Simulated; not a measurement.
Write the native input for the program that does the following.

| Quantity | Value |
| --- | --- |
| Task | relaxation of cell and atoms |
| Functional | BLYP |
| Dispersion | D4 |
| Potentials or basis | built-in PAW |
| Cutoff | 420 eV (not typed: the program's choice for these potentials) |
| k mesh | 6 × 6 × 3 |
| Occupations | fermi-dirac, width 0.05 eV |
| Spin | no spin polarisation |

The system is CaSb2.

```
Sb Ca
1.0
     4.69673    0.00000    0.00000
     0.00000    4.27080    0.00000
    -2.02930    0.00000    8.76930
Sb Ca
4 2
Direct
  0.95001 0.75000 0.38303
  0.04999 0.25000 0.61697
  0.19961 0.75000 0.98053
  0.80039 0.25000 0.01947
  0.59071 0.75000 0.71222
  0.40929 0.25000 0.28778
```

The cell is a database's computed one.

The input as run:

input.yaml

```yaml
crystal:
  lattice:
    - [4.6967320623, 0.0, 0.0]
    - [0.0, 4.27080391, 0.0]
    - [-2.0292980619, 0.0, 8.7693030101]
  atoms:
    - { symbol: Sb, position: [0.9500104, 0.75, 0.38302829] }
    - { symbol: Sb, position: [0.0499896, 0.25, 0.61697171] }
    - { symbol: Sb, position: [0.19960833, 0.75, 0.98052686] }
    - { symbol: Sb, position: [0.80039167, 0.25, 0.01947314] }
    - { symbol: Ca, position: [0.59071235, 0.75, 0.71221754] }
    - { symbol: Ca, position: [0.40928765, 0.25, 0.28778246] }
hamiltonian:
  xc: blyp
  pseudopotentials: { kind: paw }
  dispersion: d4
kpoints:
  mp_grid: { grid: [6, 6, 3] }
scf:
  occupations: { method: fermi_dirac, width: 0.05 }
output:
  forces: true
  stress: true
relax:
  f_tol: 0.01
  max_steps: 40
  cell: { stress_tol: 0.05 }
```

Potentials or basis: built-in PAW.

Command:

```sh
$ dft run input.yaml --threads 2 --pin off --max-ram 5632MiB --backend cpu --events-out ev --progress --plain --runs-dir out
```

Results of the run:

* Relaxed volume: 28.46 Å³/atom
* Relaxed cell: a = 4.580 Å, b = 4.292 Å, c = 8.976 Å, α = 90.00°, β = 104.58°, γ = 90.00°
* Space group after relaxing (to 0.05 Å): P2_1/m (No. 11)
* Energy gained by relaxing: 11.5 meV/atom
* Ionic steps: 15
* Pressure after relaxing: 0.0 GPa
* Largest force after relaxing: 0.003 eV/Å

Caveat: the plane-wave basis is chosen anew once the cell has moved, so the energies of steps on either side of that aren't comparable; the PAW data sets come from PBE, with cores solved anew for the run's functional, which leaves a small shift of forces and pressure.

Wall time 9.6 min on 2 threads of AMD EPYC 7571, with other jobs on the host, peak memory 0.65 GiB.
